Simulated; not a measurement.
**A vibration from a frozen displacement in Ta2O5**

The calculation used DFT r2SCAN, scalar-relativistic, plane waves, PAW. The runs took a 500 eV cutoff, a Γ-centred 6×6×4 mesh and Gaussian smearing (0.05 eV). Spin–orbit coupling is left out, which matters for the heavy elements here. No spin polarisation. Energies are free energies at this smearing, counted from the undisturbed cell; pressure is positive in compression.

Reference structure (relaxed at this level; it needn't be the usual structure):

```xyz
7
Lattice="3.8378 0.0000 -0.0303 0.0000 3.8579 0.0000 -1.8688 0.0000 6.5322" Properties=species:S:1:pos:R:3 pbc="T T T"
Ta    0.9989    0.0000    5.1501
Ta    0.9701    0.0000    1.3517
O     0.9989    1.9290    5.1988
O     0.9701    1.9290    1.3030
O    -0.9161    0.0000    5.6788
O     2.8850    0.0000    0.8230
O     0.9845    0.0000    3.2509
```

Every O atom is moved by x along the Cartesian unit vector (0.707, -0.707, 0.000); the cell and all other atoms stay fixed. The cell's volume is 96.49 Å³; the moved atoms weigh 79.995 u together and the others 361.896 u. Some rows repeat others by symmetry and weren't run.

```csv
x (Å),ΔE (meV/cell),total force on the moved atoms along the move (eV/Å),pressure (GPa)
-0.1000,53.13,1.2464,1.1915
-0.0875,39.01,1.0177,0.9106
-0.0750,27.57,0.8164,0.6682
-0.0625,18.50,0.6397,0.4640
-0.0500,11.49,0.4846,0.2975
-0.0375,6.31,0.3472,0.1683
-0.0250,2.76,0.2237,0.0763
-0.0125,0.68,0.1094,0.0212
0.0000,0.00,0.0000,0.0028
0.0125,0.68,-0.1094,0.0212
0.0250,2.76,-0.2237,0.0763
0.0375,6.31,-0.3472,0.1683
0.0500,11.49,-0.4846,0.2975
0.0625,18.50,-0.6397,0.4640
0.0750,27.57,-0.8164,0.6682
0.0875,39.01,-1.0177,0.9106
0.1000,53.13,-1.2464,1.1915
```

Question: What frequency belongs to this motion?

Answer: The force constant is k = −dF/dx = 8.751 eV/Å², from the parabola through x = -0.0125, 0 and 0.0125. In every cell the moved atoms swing against the rest, so the mass is μ = m₁m₂/(m₁ + m₂) = 65.514 u, and ν̃ = 521.5 cm⁻¹ × √(|k|/μ) = 191 cm⁻¹. The pattern needn't be a normal mode: ν̃² is then a weighted mean of the squared nonzero frequencies at the zone centre of this cell, taken without macroscopic field, so it lies between the lowest and the highest of them.

Question: How far does the harmonic law reach?

Answer: At x = -0.100 Å, kx²/2 = 43.76 meV against the computed 53.13 meV (+21.4 %): the well stiffens in this direction at large amplitude.

Question: The pressure changes with x². What does that say about the frequency under compression?

Answer: With E = k(V)x²/2, k ∝ V^(−2γ) and x scaling with the cell as V^(1/3), P − P0 = −∂E/∂V = (2γ − 2/3) ΔE/V. At x = 0.0250 Å, V(P − P0) = 96.49 × 0.07349 / 160.2 eV = 44.26 meV and ΔE = 2.76 meV, so γ = 1/3 + V(P − P0)/(2ΔE) = 8.37. This is the Grüneisen parameter of the motion under uniform scaling of the cell: shrinking the cell evenly by 1 % in volume raises the frequency by about 8.37 %. Values this far from the 1 to 3 of most solids mark a soft motion whose force constant is small beside what it shares with volume.

The oxygen sublattice moves against tantalum in a well that is soft at the bottom and stiffens towards larger amplitude. The displacement is polar and partly stretches Ta–O bonds, so 191 cm⁻¹ is low for an oxide with such strong bonds. The likely reason is a near-cancellation, familiar from incipient ferroelectrics with empty d shells. Short-range repulsion resists the motion, while mixing of O p with empty Ta d states and the dipolar interaction favour it. Compression normally strengthens the repulsion faster than the terms opposing it, which would explain the large positive Grüneisen parameter of 8.37.

The pressure stays almost quadratic in x even where the energy clearly doesn't. This suggests that uniform compression acts mainly on the harmonic term and much less on the quartic one, so the well should become more nearly harmonic as the cell shrinks. The positive curvature along this one direction doesn't establish dynamical stability, since an unstable mode could be hidden in the average or lie away from the zone centre.

Time and hardware: 9 of the runs behind this (r2SCAN single point; inputs of 7 atoms) took 9.2 to 33 s of wall time each (median 24 s), on 2 threads of Intel Xeon 6975P-C (Granite Rapids) or Intel Xeon Platinum 8259CL (Skylake/Cascade Lake). Launch command: `dft run input.yaml --threads 2 --pin off --max-ram 5120MiB --backend cpu --events-out ev --progress --plain --runs-dir out`. The hosts were shared with other jobs. The program was a development build.
